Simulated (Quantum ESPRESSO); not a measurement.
Runs of Quantum ESPRESSO 7.5 on PdPt. The structure is trigonal, space group R-3m (No. 166). The conventional cell has a = 2.767 Å, b = 2.767 Å, c = 13.681 Å, α = 90.00°, β = 90.00°, γ = 120.00°. Pt (site symmetry -3m) is surrounded by 6 Pt at 2.77 Å and 6 Pd at 2.78 Å. Pd (site symmetry -3m) is surrounded by 6 Pd at 2.77 Å and 6 Pt at 2.78 Å. The cell comes from a database or a generator and needn't be the stable form of this composition.

```tsv
level	ASE optimiser	dispersion computed by	rVV10 parameter b	gap on the mesh (eV)	pressure (GPa)	relaxed volume (Å³/atom)
PBEsol+D4	LBFGS	dftd4 4.3.1 through ASE	-	none	-0.1	(a)
PBEsol+D3	BFGS	-	-	none	-0.1	14.44
PBEsol+D3(BJ)	LBFGS	-	-	none	-0.1	14.41
PBEsol	LBFGS	-	-	none	-0.1	14.72
PBEsol+rVV10	BFGS	-	6.3	none	0.0	(b)
```

Alike in all rows: task relaxation of cell and atoms; potentials or basis GBRV 1.5 PBEsol; no spin polarisation; cell relaxed; k mesh 9 × 9 × 9; cutoff (eV) 612; smearing fermi-dirac 0.05 eV.

Problem. Fill in the values left out.

Solution. (a) 14.51; (b) 14.35.

Caveats: pairwise dispersion overbinds metals, which lowers pressure and volume (some runs); rVV10's parameter b was fitted to another functional (some runs).

A k mesh can miss the band edges, and the runs leave out spin-orbit coupling on Pd, Pt.

A gap of «none» marks a metal or a gap under the smearing width.

Timing: 5 timed runs behind this (inputs of 2 atoms) needed 3.9 to 4.5 min of wall time each (median 4 min), on 2 MPI ranks of Arm Neoverse V2. Among them: PBEsol+D3(BJ) cell relaxation, 3.9 min; PBEsol cell relaxation, 4 min; PBEsol+D3 cell relaxation, 4 min; PBEsol+D4 cell relaxation, 4.2 min. The times give a sense of scale, and aren't a controlled comparison. The hosts were shared with other jobs.
